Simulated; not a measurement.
Input and command of a calculation (plane waves; scalar-relativistic PAW potentials unless the input names others):

```yaml
crystal:
  lattice:
    - [3.5092372333, 0.0, 0.0]
    - [0.0, 3.5092372333, 0.0]
    - [0.0, 0.0, 3.5092372333]
  atoms:
    - { symbol: Fe, position: [0.0, 0.0, 0.0], spin: 2.89 }
    - { symbol: Co, position: [0.5, 0.5, 0.0], spin: 1.86 }
    - { symbol: Co, position: [0.5, 0.0, 0.5], spin: 1.86 }
    - { symbol: Co, position: [0.0, 0.5, 0.5], spin: 1.86 }
basis:
  ecutwfc: 420
kpoints:
  mp_grid: { grid: [12, 12, 12] }
hamiltonian:
  xc: pbe
scf:
  max_iter: 80
output:
  forces: true
  eigenvalues: true
  stress: true
magnetization:
  spin_polarized: true
```

```bash
dft run input.yaml --threads 1 --pin off --max-ram 2560MiB --backend cpu --events-out ev --progress --plain --runs-dir out
```

Question: What is wrong with this input?

Answer: The program refuses it, because of no occupation method (scf.occupations: {"method": "gaussian", "width": 0.1} → not typed). With the sound run's settings it is accepted.

Abridged log:
```
Error: YAML parse error: `scf.occupations.method` is required: fixed only where the cell keeps a band gap throughout the run, explicit beside scf.occupations.values (under evaluate: without them), else a smearing such as fermi_dirac (scf.occupations.width is optional; its entry in the input reference gives the default)
```